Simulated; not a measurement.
Runs of the program on CaCd. Symmetry: Pm-3m, No. 221, cubic system. Conventional cell: a = 3.809 Å, b = 3.809 Å, c = 3.809 Å, α = 90.00°, β = 90.00°, γ = 90.00°. Cd (site symmetry m-3m) is surrounded by 8 Ca at 3.30 Å. Around Ca (site symmetry m-3m) lie 8 Cd at 3.30 Å. The cell comes from a database or a generator and needn't be the stable form of this composition.

| task | level | spin | cell | cutoff (eV) | smearing | gap on the mesh (eV) | pressure (GPa) | relaxed volume (Å³/atom) |
| --- | --- | --- | --- | --- | --- | --- | --- | --- |
| single point | RPBE | off | as given | 420 | gaussian 0.1 eV | none | (a) | - |
| single point | r2SCAN+rVV10 | off | as given | 500 | methfessel-paxton 0.2 eV | none | -0.4 | - |
| relaxation of cell and atoms | RPBE+D4 | collinear, ferromagnetic start | relaxed | 420 | methfessel-paxton 0.1 eV | none | 0.0 | 28.20 |
| relaxation of cell and atoms | BLYP+D4 | off | relaxed | 420 | fermi-dirac 0.05 eV | none | 0.0 | 27.76 |

Alike in all rows: potentials or basis built-in PAW; k mesh 7 × 7 × 7.

**Question.** Estimate the missing entries.

**Answer.** (a) 2.8.

Caveats: the PAW data sets come from PBE, with cores solved anew for the run's functional, which leaves a small shift of forces and pressure; pairwise dispersion overbinds metals, which lowers pressure and volume (some runs); the plane-wave basis is chosen anew once the cell has moved, so the energies of steps on either side of that aren't comparable (some runs); the starting moments weren't kept (some runs).

A k mesh can miss the band edges, and the runs leave out spin-orbit coupling on Cd.

A gap of «none» marks a metal or a gap under the smearing width.

Runs at the PBE level aren't shown here.

Timing: 4 timed runs behind this (inputs of 2 atoms) took 0.64 to 5.4 s of wall time each, on 2 threads of Arm Neoverse V2. For example: RPBE single point, 0.64 s; BLYP+D4 cell relaxation, 2.2 s; RPBE+D4 cell relaxation, 5.4 s. Launch command: `dft run input.yaml --threads 2 --pin off --max-ram 5632MiB --backend cpu --events-out ev --progress --plain --runs-dir out`. Each time covers all that its run computed. The hosts were shared with other jobs. The program was a development build.
